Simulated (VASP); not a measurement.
# C in VASP: a series of runs

The runs below take C through relaxation of cell and atoms, with PBE, PBE+D3(BJ).

All numbers are computed with VASP 6.6.1; they aren't measurements. Logs are shortened: lines on timing, memory, paths and dates and some standing lists are left out, and cuts for length are marked.

### Step 1. The slab as given

The cell holds a slab with vacuum, 6 atoms: a = 2.467 Å, b = 2.467 Å, c = 25.803 Å, α = 90.00°, β = 90.00°, γ = 120.00°.

The slab is cut from a database's or a generator's crystal, which needn't be the stable form of the element.

### Step 2. Relaxation of cell and atoms, PBE

File INCAR:

```
PREC = Accurate ; ENCUT = 600
EDIFF = 1E-6 ; ISMEAR = 0
SIGMA = 0.03 ; LREAL = F
LASPH = T ; NELM = 80
ALGO = Normal ; ISIF = 3
LWAVE = F ; LCHARG = F
GGA = PE ; IBRION = 2
NSW = 90 ; EDIFFG = -0.01
LATTICE_CONSTRAINTS = .TRUE. .TRUE. .FALSE. ; KPAR = 2
```

File KPOINTS:

```
regular mesh
0
Gamma
  15 15 1
```

File POSCAR:

```
C
1.0
    2.4672912600      0.0000000000      0.0000000000
   -1.2336456300      2.1367369100      0.0000000000
    0.0000000000      0.0000000000     25.8030730000
C
6
Direct
    0.0000000000      0.0000000000      0.3487956600
    0.6666666700      0.3333333400      0.3487956600
    0.0000000000      0.0000000000      0.5000000000
    0.3333333300      0.6666666600      0.5000000000
    0.0000000000      0.0000000000      0.6512043400
    0.6666666700      0.3333333400      0.6512043400
```

Potentials or basis: VASP PAW PBE potentials, release 64 (C).

Command:

```sh
$ cat potpaw_PBE.64/C/POTCAR > POTCAR
$ mpirun -np 2 vasp_std > vasp.out
```

OUTCAR:

```text
PREC = Accurate
   ENCUT = 600
   EDIFF = 1E-6
   ISMEAR = 0
   LREAL = F
   LASPH = T
   NELM = 80
   ISIF = 3
   GGA = PE
   IBRION = 2
   NSW = 90
   EDIFFG = -0.01

 ion  position               nearest neighbor table
   1  0.000  0.000  0.349-   2 1.42   2 1.42   2 1.42
   2  0.667  0.333  0.349-   1 1.42   1 1.42   1 1.42
   3  0.000  0.000  0.500-   4 1.42   4 1.42   4 1.42
   4  0.333  0.667  0.500-   3 1.42   3 1.42   3 1.42
   5  0.000  0.000  0.651-   6 1.42   6 1.42   6 1.42
   6  0.667  0.333  0.651-   5 1.42   5 1.42   5 1.42

  LATTYP: Found a hexagonal cell.
 ALAT       =     2.4672912600
 C/A-ratio  =    10.4580571489

  Lattice vectors:

 A1 = (   2.4672912600,   0.0000000000,   0.0000000000)
 A2 = (  -1.2336456300,   2.1367369100,   0.0000000000)
 A3 = (   0.0000000000,   0.0000000000,  25.8030730000)

Analysis of symmetry for initial positions (statically):
=====================================================================
 Subroutine PRICEL returns:
 Original cell was already a primitive cell.

 Routine SETGRP: Setting up the symmetry group for a
 hexagonal supercell.

 Subroutine GETGRP returns: Found 12 space group operations
 (whereof 12 operations were pure point group operations)
 out of a pool of 24 trial point group operations.

The static configuration has the point symmetry D_3h.

Analysis of symmetry for dynamics (positions and initial velocities):
=====================================================================
 Subroutine PRICEL returns:
 Original cell was already a primitive cell.

 Routine SETGRP: Setting up the symmetry group for a
 hexagonal supercell.

 Subroutine GETGRP returns: Found 12 space group operations
 (whereof 12 operations were pure point group operations)
 out of a pool of 24 trial point group operations.

The dynamic configuration has the point symmetry D_3h.

 Subroutine INISYM returns: Found 12 space group operations
 (whereof 12 operations are pure point group operations),
 and found     1 'primitive' translations

----------------------------------------------------------------------------------------

                                     Primitive cell

  volume of cell :     136.0326

  direct lattice vectors                    reciprocal lattice vectors
     2.467291260  0.000000000  0.000000000     0.405302777  0.234001668  0.000000000
    -1.233645630  2.136736910  0.000000000     0.000000000  0.468003335  0.000000000
     0.000000000  0.000000000 25.803073000     0.000000000  0.000000000  0.038755074

  length of vectors
     2.467291260  2.467291260 25.803073000     0.468003335  0.468003335  0.038755074

  position of ions in fractional coordinates (direct lattice)
     0.000000000  0.000000000  0.348795660
     0.666666670  0.333333340  0.348795660
     0.000000000  0.000000000  0.500000000
     0.333333330  0.666666660  0.500000000
     0.000000000  0.000000000  0.651204340
     0.666666670  0.333333340  0.651204340

  ion indices of the primitive-cell ions
   primitive index   ion index
                 1           1
                 2           2
                 3           3
                 4           4
                 5           5
                 6           6

----------------------------------------------------------------------------------------

 KPOINTS: regular mesh

Automatic generation of k-mesh.
 Grid dimensions read from file:
 generate k-points for:   15   15    1

 Generating k-lattice:

  Cartesian coordinates                     Fractional coordinates (reciprocal lattice)
     0.027020185  0.015600111  0.000000000     0.066666667  0.000000000  0.000000000
     0.000000000  0.031200222  0.000000000     0.000000000  0.066666667  0.000000000
     0.000000000  0.000000000  0.038755074     0.000000000  0.000000000  1.000000000

  Length of vectors
     0.031200222  0.031200222  0.038755074

  Shift w.r.t. Gamma in fractional coordinates (k-lattice)
     0.000000000  0.000000000  0.000000000

 Subroutine IBZKPT returns following result:
 ===========================================

[... 42 lines left out ...]
     AMIX     =   0.40;   BMIX     =  1.00
     AMIX_MAG =   1.60;   BMIX_MAG =  1.00
  volume/ion in A,a.u.               =      22.67       153.00
  Fermi-wavevector in a.u.,A,eV,Ry     =   0.918187  1.735121 11.470618  0.843067
  Thomas-Fermi vector in A             =   2.043240
   LORBIT       =      0    0 simple, 1 ext, 2 COOP (PROOUT), +10 PAW based schemes
   GGA     = PE    functional components
   LHFCALC =     F    Hartree Fock is set to
   AEXX    =    0.0000 exact exchange contribution
   IVDW    =     0    specifies the selected vdW correction
   LEPSILON=     F    determine dielectric tensor
   LRPA    =     F    only Hartree local field effects (RPA)
 conjugate gradient relaxation of ions
 non-spin polarized calculation
 Gauss-broadening in eV      SIGMA  =   0.03
  energy-cutoff  :      600.00
  volume of cell :      136.03
 maximum number of plane-waves:      4609
 NGX is ok and might be reduce to    20
   NGX =  9   NGY =  9   NGZ =103

--------------------------------------- Ionic step        1  -------------------------------------------

 number of electron      24.0000000 magnetization

 Free energy of the ion-electron system (eV)
  ---------------------------------------------------
  ext. energy  EPLUGINS =         0.00000000
  ---------------------------------------------------
  free energy    TOTEN  =       -55.36096405 eV

  energy without entropy =      -55.36036281  energy(sigma->0) =      -55.36066343

------------------------ aborting loop because EDIFF is reached ----------------------------------------

  FORCE on cell =-STRESS in cart. coord.  units (eV):
  Direction    XX          YY          ZZ          XY          YZ          ZX
  --------------------------------------------------------------------------------------
  -------------------------------------------------------------------------------------
  Total       -0.0766776     -0.0766776     -0.0093156     -0.0000000      0.0000000      0.0000000
  in kB       -0.9031003     -0.9031003     -0.1097183     -0.0000000      0.0000000      0.0000000
  external PRESSURE =      -0.6386396 kB  Pullay stress =       0.0000000 kB
[... 65 lines left out ...]
  energy  without entropy=      -55.3603136415  energy(sigma->0) =      -55.36061416

--------------------------------------- Ionic step        3  -------------------------------------------

 number of electron      24.0000000 magnetization

 Free energy of the ion-electron system (eV)
  ---------------------------------------------------
  ext. energy  EPLUGINS =         0.00000000
  ---------------------------------------------------
  free energy    TOTEN  =       -55.36098254 eV

  energy without entropy =      -55.36038125  energy(sigma->0) =      -55.36068189

 E-fermi :  -0.7642     XC(G=0):  -4.4885

 val. band max:       -0.7642898522   @ k =   0.3333   0.3333   0.0000
 cond. band min:      -0.7627296172   @ k =   0.3333   0.3333   0.0000
 fundamental gap:      0.0015602350
 Fermi energy:        -0.7641697485

 k-point     1 :       0.0000    0.0000    0.0000
  band No.  band energies     occupation
      1     -20.3029      2.00000
      2     -20.2751      2.00000
      3     -20.2434      2.00000
      4      -8.6650      2.00000
      5      -8.3768      2.00000
      6      -8.0655      2.00000
[... 8 lines left out ...]
     15       3.5119      0.00000
     16       4.0708      0.00000
[... 420 lines left out ...]
  band No.  band energies     occupation
      1     -14.4401      2.00000
      2     -14.4322      2.00000
      3     -14.4207      2.00000
      4     -13.4451      2.00000
      5     -13.4407      2.00000
      6     -13.4317      2.00000
[... 8 lines left out ...]
     15       0.5834      0.00000
     16       9.9099      0.00000

 [... further k-points ...]

------------------------ aborting loop because EDIFF is reached ----------------------------------------

  FORCE on cell =-STRESS in cart. coord.  units (eV):
  Direction    XX          YY          ZZ          XY          YZ          ZX
  --------------------------------------------------------------------------------------
  -------------------------------------------------------------------------------------
  Total        0.0068364      0.0068364     -0.0096759     -0.0000000      0.0000000      0.0000000
  in kB        0.0805510      0.0805510     -0.1140079     -0.0000000      0.0000000      0.0000000
  external PRESSURE =       0.0156980 kB  Pullay stress =       0.0000000 kB
[... 21 lines left out ...]
  FREE ENERGIE OF THE ION-ELECTRON SYSTEM (eV)
  ---------------------------------------------------
  free  energy   TOTEN  =       -55.3609825353 eV

  energy  without entropy=      -55.3603812509  energy(sigma->0) =      -55.36068189

 reached required accuracy - stopping structural energy minimisation
```

Wall time 74 s (2 MPI ranks of Intel Xeon Platinum 8488C (Sapphire Rapids), shared host); peak memory 0.28 GiB.

Results:

```yaml
Free_energy: -55.3610 eV
Relaxed_volume: 22.66 Å³/atom
Relaxed_cell: a = 2.467 Å, b = 2.467 Å, c = 25.803 Å, α = 90.00°, β = 90.00°, γ = 120.00°
Space_group_after_relaxing_to_0.05_Å: P-6m2 (No. 187)
Energy_gained_by_relaxing: 0.0 meV/atom
Ionic_steps: 3
Largest_force_after_relaxing: 0.008 eV/Å
Band_gap_on_the_k_mesh: none (metal or under the smearing width)
```

Forces in eV/Å, atoms in the order of the input:
```
C    0.000  0.000 -0.006
C    0.000  0.000 -0.008
C    0.000  0.000  0.000
C    0.000  0.000  0.000
C    0.000  0.000  0.006
C    0.000  0.000  0.008
```

Final structure:
```
C
1.0
     2.46679    0.00000    0.00000
    -1.23339    2.13630    0.00000
     0.00000    0.00000   25.80307
C
6
Cartesian
  0.0000 0.0000 8.9999
  1.2334 0.7121 8.9999
  0.0000 0.0000 12.9015
  0.0000 1.4242 12.9015
  0.0000 0.0000 16.8031
  1.2334 0.7121 16.8032
```

### Step 3. Relaxation of cell and atoms, PBE

File INCAR:

```
PREC = Accurate ; ENCUT = 600
EDIFF = 1E-7 ; ISMEAR = 0
SIGMA = 0.03 ; LREAL = F
LASPH = T ; NELM = 80
ALGO = Normal ; ISIF = 3
LWAVE = F ; LCHARG = F
GGA = PE ; IBRION = 2
NSW = 90 ; EDIFFG = -0.005
LATTICE_CONSTRAINTS = .TRUE. .TRUE. .FALSE. ; KPAR = 2
```

KPOINTS is that of step 2.

File POSCAR:

```
C                                       
1.0
    2.4667865002      0.0000000000      0.0000000000
   -1.2333932501      2.1362997752      0.0000000000
    0.0000000000      0.0000000000     25.8030730000
  C             
     6
Direct
     0.0000000000000000    0.0000000000000000    0.3487930808907482
     0.6666666699999979    0.3333333400000029    0.3487901865596174
     0.0000000000000000    0.0000000000000000    0.5000000000000000
     0.3333333300000021    0.6666666599999971    0.5000000000000000
     0.0000000000000000    0.0000000000000000    0.6512069191092518
     0.6666666699999979    0.3333333400000029    0.6512098134403825
```

Potentials or basis: VASP PAW PBE potentials, release 64 (C).

Command:

```sh
$ cat potpaw_PBE.64/C/POTCAR > POTCAR
$ mpirun -np 2 vasp_std > vasp.out
```

Wall time 12 min (2 MPI ranks of Intel Xeon Platinum 8488C (Sapphire Rapids), shared host); peak memory 0.28 GiB.

The run converged. Its results:

```yaml
Free_energy: -55.3648 eV
Relaxed_volume: 22.67 Å³/atom
Relaxed_cell: a = 2.467 Å, b = 2.467 Å, c = 25.803 Å, α = 90.00°, β = 90.00°, γ = 120.00°
Space_group_after_relaxing_to_0.05_Å: P-6m2 (No. 187)
Energy_gained_by_relaxing: 0.7 meV/atom
Ionic_steps: 31
Largest_force_after_relaxing: 0.004 eV/Å
Band_gap_on_the_k_mesh: none (metal or under the smearing width)
```

Forces in eV/Å, atoms in the order of the input:
```
C    0.000  0.000 -0.004
C    0.000  0.000  0.003
C    0.000  0.000  0.000
C    0.000  0.000  0.000
C    0.000  0.000  0.004
C    0.000  0.000 -0.003
```

Step by step:
```
step  energy change (eV)  largest force (eV/Å)  pressure (GPa)  volume (Å³)
   1              0.0000                0.0076            0.00       135.98
   2              0.0000                0.0070           -0.02       135.99
   3              0.0000                0.0103           -0.05       136.02
   4              0.0000                0.0107           -0.05       136.02
   5              0.0000                0.0111           -0.05       136.02
   6              0.0000                0.0117           -0.05       136.02
   7              0.0000                0.0134           -0.04       136.01
   8             -0.0001                0.0170           -0.03       136.01
   9             -0.0001                0.0237           -0.01       135.99
  10             -0.0002                0.0373            0.03       135.95
  11             -0.0003                0.0642            0.11       135.88
  12             -0.0003                0.0642            0.11       135.88
  13             -0.0003                0.0644            0.11       135.88
  14             -0.0004                0.0648            0.11       135.88
  15             -0.0005                0.0656            0.10       135.89
  16             -0.0006                0.0673            0.09       135.90
  17             -0.0009                0.0706            0.07       135.91
  18             -0.0013                0.0775            0.03       135.95
  19             -0.0020                0.0912           -0.06       136.01
  20             -0.0025                0.1190           -0.22       136.15
  21             -0.0029                0.0993           -0.17       136.10
  22             -0.0037                0.0399           -0.01       135.96
  23             -0.0031                0.0788            0.32       135.68
  24             -0.0038                0.0060            0.09       135.88
  25             -0.0039                0.0075            0.01       135.94
  26             -0.0039                0.0180           -0.05       136.00
  27             -0.0039                0.0153           -0.04       135.99
  28             -0.0039                0.0156           -0.04       135.99
  29             -0.0039                0.0105           -0.05       136.00
  30             -0.0039                0.0017           -0.07       136.02
  31             -0.0039                0.0039           -0.04       135.99
```

Final structure:
```
C
1.0
     2.46691    0.00000    0.00000
    -1.23346    2.13641    0.00000
     0.00000    0.00000   25.80307
C
6
Direct
  0.00000 0.00000 0.33583
  0.66667 0.33333 0.33582
  0.00000 0.00000 0.50000
  0.33333 0.66667 0.50000
  0.00000 0.00000 0.66417
  0.66667 0.33333 0.66418
```

Levels at points of the mesh, in eV from the Fermi level:
| k point | band 10 | band 11 | band 12 | band 13 | band 14 | band 15 |
| --- | --- | --- | --- | --- | --- | --- |
| (0.00, 0.00, 0.00) | -3.05 | -3.04 | -3.04 | 3.19 | 3.52 | 4.09 |

### Step 4. Relaxation of cell and atoms, PBE+D3(BJ)

File INCAR:

```
PREC     = Accurate       # precision mode
ENCUT    = 600            # plane-wave cutoff, eV
EDIFF    = 1E-6           # SCF threshold, eV
ISMEAR   = 0              # smearing method
SIGMA    = 0.03           # smearing width, eV
LREAL    = F              # projectors in reciprocal space
LASPH    = T              # aspherical terms in the spheres
NELM     = 80             # most SCF steps
ALGO     = Normal         # electronic algorithm
ISIF     = 3              # what is computed and relaxed
LWAVE    = F              # write WAVECAR
LCHARG   = F              # write CHGCAR
GGA      = PE             # functional
IVDW     = 12             # dispersion correction
IBRION   = 2              # ionic algorithm
NSW      = 90             # ionic steps
EDIFFG   = -0.01          # ionic threshold
LATTICE_CONSTRAINTS= .TRUE. .TRUE. .FALSE.
KPAR     = 4
```

KPOINTS is that of step 3.

File POSCAR:

```
C
1.0
    2.4672912600      0.0000000000      0.0000000000
   -1.2336456300      2.1367369100      0.0000000000
    0.0000000000      0.0000000000     25.8030730000
C
6
Direct
    0.0000000000      0.0000000000      0.3487956600
    0.6666666700      0.3333333400      0.3487956600
    0.0000000000      0.0000000000      0.5000000000
    0.3333333300      0.6666666600      0.5000000000
    0.0000000000      0.0000000000      0.6512043400
    0.6666666700      0.3333333400      0.6512043400
```

Command:

```sh
$ cat potpaw_PBE.64/C/POTCAR > POTCAR
$ mpirun -np 4 vasp_std > vasp.out
```

It took 4.6 min on 4 MPI ranks of Intel Xeon Platinum 8559C (Emerald Rapids), shared host; peak memory 0.3 GiB.

The run converged. Its results:

| Property | Result |
| --- | --- |
| Free energy | -56.0967 eV |
| Relaxed volume | 22.64 Å³/atom |
| Relaxed cell | a = 2.466 Å, b = 2.466 Å, c = 25.803 Å, α = 90.00°, β = 90.00°, γ = 120.00° |
| Space group after relaxing (to 0.05 Å) | P-6m2 (No. 187) |
| Energy gained by relaxing | 7.1 meV/atom |
| Ionic steps | 26 |
| Largest force after relaxing | 0.010 eV/Å |
| Band gap on the k mesh | 0.00 eV, direct |
| Dispersion energy per atom | -0.131 eV |

Forces in eV/Å, atoms in the order of the input:
```
C    0.000  0.000 -0.010
C    0.000  0.000  0.000
C    0.000  0.000  0.000
C    0.000  0.000  0.000
C    0.000  0.000  0.010
C    0.000  0.000  0.000
```

Step by step:
| step | energy change (eV) | largest force (eV/Å) | pressure (GPa) | volume (Å³) |
| --- | --- | --- | --- | --- |
| 1 | 0.0000 | 0.0314 | -0.41 | 136.03 |
| 2 | 0.0005 | 0.0304 | 0.23 | 135.52 |
| 3 | -0.0002 | 0.0311 | -0.19 | 135.85 |
| 4 | -0.0004 | 0.0296 | -0.18 | 135.85 |
| 5 | -0.0009 | 0.0360 | -0.17 | 135.84 |
| 6 | -0.0019 | 0.0486 | -0.15 | 135.82 |
| 7 | -0.0039 | 0.0730 | -0.10 | 135.78 |
| 8 | -0.0076 | 0.1225 | 0.00 | 135.70 |
| 9 | -0.0137 | 0.2202 | 0.20 | 135.55 |
| 10 | -0.0198 | 0.4120 | 0.61 | 135.23 |
| 11 | -0.0199 | 0.4117 | 0.61 | 135.23 |
| 12 | -0.0200 | 0.4112 | 0.60 | 135.24 |
| 13 | -0.0202 | 0.4103 | 0.60 | 135.24 |
| 14 | -0.0206 | 0.4092 | 0.58 | 135.26 |
| 15 | -0.0215 | 0.4065 | 0.55 | 135.28 |
| 16 | -0.0231 | 0.4014 | 0.49 | 135.33 |
| 17 | -0.0262 | 0.3905 | 0.38 | 135.43 |
| 18 | -0.0313 | 0.3677 | 0.15 | 135.63 |
| 19 | -0.0366 | 0.3177 | -0.28 | 136.02 |
| 20 | -0.0367 | 0.3104 | -0.36 | 136.10 |
| 21 | -0.0390 | 0.2473 | -0.24 | 136.00 |
| 22 | -0.0422 | 0.0857 | 0.07 | 135.76 |
| 23 | -0.0424 | 0.0353 | 0.16 | 135.69 |
| 24 | -0.0425 | 0.0212 | 0.04 | 135.79 |
| 25 | -0.0426 | 0.0131 | -0.03 | 135.85 |
| 26 | -0.0426 | 0.0098 | -0.03 | 135.84 |

Final structure:
```
C
1.0
     2.46556    0.00000    0.00000
    -1.23278    2.13524    0.00000
     0.00000    0.00000   25.80307
C
6
Cartesian
  0.0000 0.0000 9.5394
  1.2328 0.7117 9.5386
  0.0000 0.0000 12.9015
  0.0000 1.4235 12.9015
  0.0000 0.0000 16.2637
  1.2328 0.7117 16.2645
```

Levels at points of the mesh, in eV from the valence-band top:
```tsv
k point	band 10	band 11	band 12	band 13	band 14	band 15
(0.00, 0.00, 0.00)	-3.02	-3.00	-3.00	3.53	3.71	4.48
```
